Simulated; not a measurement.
The system is LuC2.

```
Lu C
1.0
    -1.78296    1.78296    3.02895
     1.78296   -1.78296    3.02895
     1.78296    1.78296   -3.02895
Lu C
1 2
Direct
  0.00000 0.00000 0.00000
  0.39206 0.39206 0.00000
  0.60794 0.60794 0.00000
```

The cell comes from a database or a generator and needn't be the stable form of this composition.

Base run:

```yaml
Program: an electronic-structure code
Functional: PBEsol
Potentials_or_basis: all-electron LAPW, scalar-relativistic
Cutoff: 621 eV
Density_cutoff: 2484 eV
Basis_error_allowed: 0.001 eV/atom
k_mesh: 10 × 10 × 10
Occupations: fermi-dirac, width 0.05 eV
Spin: no spin polarisation
```

Its results: pressure -5.1 GPa; largest force 0.004 eV/Å.

**Question.** The run is repeated on the same cell with these changes: functional from PBEsol to r2SCAN; basis error allowed from 0.001 eV/atom to 0.002 eV/atom. What comes out?

**Answer.** Pressure -2.4 GPa; largest force 0.491 eV/Å.

Not every run made on this cell is shown here.

Wall times with 3 atoms in the input: PBEsol single point, 42 s on 2 threads of Arm Neoverse V2; r2SCAN band structure, 58 s on 2 threads of Intel Xeon Platinum 8375C (Ice Lake). This isn't a like-for-like benchmark. The hosts were shared with other jobs. The program was a development build.
